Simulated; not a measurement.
Geometry optimisation: input, command and trajectory.

```yaml
crystal:
  lattice:
    - [3.9272939657, 0.0, 0.0]
    - [0.0, 3.9272939657, 0.0]
    - [0.0, 0.0, 2.7629237084]
  atoms:
    - { symbol: Fe, position: [0.5, 0.5, 0.0], spin: 2.48 }
    - { symbol: Fe, position: [0.5, 0.0, 0.5], spin: 2.8 }
    - { symbol: Fe, position: [0.0, 0.5, 0.5], spin: 2.8 }
    - { symbol: Co, position: [0.0, 0.0, 0.0], spin: 1.97 }
basis:
  ecutwfc: 420
kpoints:
  mp_grid: { grid: [10, 10, 16] }
hamiltonian:
  xc: pbesol
scf:
  occupations: { method: gaussian, width: 0.1 }
output:
  forces: true
  stress: true
  eigenvalues: true
  populations: true
magnetization:
  spin_polarized: true
relax:
  adjacent_minimum: "off"
  f_tol: 0.01
  max_steps: 30
  cell: { stress_tol: 0.1, fix: [volume] }
```

```bash
dft run input.yaml --threads 1 --pin off --max-ram 2560MiB --backend cpu --events-out ev --progress --plain --runs-dir out
```

Computed with DFT PBEsol, scalar-relativistic, plane waves, PAW.

The volume is held at 0.97 times that of the relaxed cell.

Of 3 frames 3 are shown, positions in Å and forces in eV/Å; the SCF threshold varies from step to step. Steps run on the plane waves of an earlier cell, with a Pulay correction in the pressure. The basis is chosen afresh for the last frame, the zero of the energies, and at times for earlier ones too; energy and pressure step there, also at an unchanged geometry.

```xyz
4
Lattice="3.9273 0.0000 0.0000 0.0000 3.9273 0.0000 0.0000 0.0000 2.7629" Properties=species:S:1:pos:R:3:forces:R:3 pbc="T T T" step=1 free_energy_over_end_meV_per_atom=0.00 pressure_GPa=7.09
Fe    1.9636    1.9636    0.0000    0.0000    0.0000    0.0000
Fe    1.9636    0.0000    1.3815    0.0000    0.0000    0.0000
Fe    0.0000    1.9636    1.3815    0.0000    0.0000    0.0000
Co    0.0000    0.0000    0.0000    0.0000    0.0000    0.0000
4
Lattice="3.9266 0.0000 0.0000 0.0000 3.9266 0.0000 0.0000 0.0000 2.7639" Properties=species:S:1:pos:R:3:forces:R:3 pbc="T T T" step=2 free_energy_over_end_meV_per_atom=0.00 pressure_GPa=7.09
Fe    1.9633    1.9633    0.0000    0.0000    0.0000    0.0000
Fe    1.9633    0.0000    1.3819    0.0000    0.0000    0.0000
Fe    0.0000    1.9633    1.3819    0.0000    0.0000    0.0000
Co    0.0000    0.0000    0.0000    0.0000    0.0000    0.0000
4
Lattice="3.9266 0.0000 0.0000 0.0000 3.9266 0.0000 0.0000 0.0000 2.7639" Properties=species:S:1:pos:R:3:forces:R:3 pbc="T T T" step=3 free_energy_over_end_meV_per_atom=0.00 pressure_GPa=7.09
Fe    1.9633    1.9633    0.0000    0.0000    0.0000    0.0000
Fe    1.9633    0.0000    1.3819    0.0000    0.0000    0.0000
Fe    0.0000    1.9633    1.3819    0.0000    0.0000    0.0000
Co    0.0000    0.0000    0.0000    0.0000    0.0000    0.0000
```

It took 2.9 min on 1 thread of Intel(R) Xeon(R) Platinum 8488C (Sapphire Rapids), with other jobs on the host, peak memory 0.85 GiB.

Only parallel moments were tried here.